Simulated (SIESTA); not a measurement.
**TaS2 in SIESTA: convergence with vacuum**

Input of the first run (vacuum 6); the others differ in this setting and in those tied to it:

The input TaS2.fdf:

```
SystemName                      TaS2
SystemLabel                     TaS2
NumberOfSpecies                 2
NumberOfAtoms                   6
%block ChemicalSpeciesLabel
  1  16 S
  2  73 Ta
%endblock ChemicalSpeciesLabel

LatticeConstant                 1.0 Ang
%block LatticeVectors
     3.3199981205     0.0000000000     0.0000000000
    -1.6599990601     2.8752027128     0.0000000000
     0.0000000000     0.0000000000    15.1450000000
%endblock LatticeVectors
AtomicCoordinatesFormat         Fractional
%block AtomicCoordinatesAndAtomicSpecies
     0.0000000000     0.0000000000     0.1980851766  1  S
     0.6666666667     0.3333333333     0.2987235061  2  Ta
     0.3333333333     0.6666666667     0.3993618356  1  S
     0.6666666667     0.3333333333     0.6006384946  1  S
     0.3333333333     0.6666666667     0.7012768240  2  Ta
     0.0000000000     0.0000000000     0.8019151535  1  S
%endblock AtomicCoordinatesAndAtomicSpecies

%block kgrid.MonkhorstPack
    7   0   0  0.0
    0   7   0  0.0
    0   0   1  0.0
%endblock kgrid.MonkhorstPack
XC.Functional                   GGA
XC.Authors                      PBE
PAO.BasisSize                   DZP
PAO.EnergyShift                 0.003 Ry
Mesh.Cutoff                     800 Ry
OccupationFunction              FD
ElectronicTemperature           0.05 eV
Slab.DipoleCorrection           vacuum
MaxSCFIterations                120
SCF.MustConverge                false
SCF.Mixer.Method                Pulay
SCF.Mixer.Weight                0.25
SCF.Mixer.History               8
SCF.DM.Tolerance                5.0e-05
SCF.H.Tolerance                 1.0e-03 eV
WriteForces                     true
Charge.Mulliken                 end
%block PAO.Basis
  Ta 5
  n=5 0 2
    3.138 0.000
  n=6 0 2
    7.733 0.000
  n=5 1 2
    3.782 0.000
  n=6 1 1
    7.733
  n=5 2 2
    7.181 0.000
%endblock PAO.Basis
```

Potentials or basis: PseudoDojo 0.4 standard (PBE files), DZP (energy shift 0.003 Ry; two zetas on semicore shells).

Launch:

```sh
$ siesta TaS2.fdf > TaS2.out 2>&1
```

Hardware: 1 thread of Arm Neoverse V1 (shared host).

```tsv
vacuum	energy less the tightest run, at zero smearing (meV/atom)	SCF cycles	CPU time (s)	peak memory (GiB)
6	0.01	12	88	0.49
8	-0.01	13	90	0.49
10	0.00	13	96	0.52
12	-0.01	13	88	0.5
15	0.00	13	92	0.52
20	0.00	13	89	0.53
```

Against the tightest run, the energy stays within 1 meV/atom from 6 on. The tightest run that finished is the yardstick and may itself not be fully converged.

Caveat, for the tightest run too: the basis of atomic orbitals isn't converged, which shifts pressures, moduli and gaps. Spin-orbit coupling is left out, which matters for the levels of Ta.
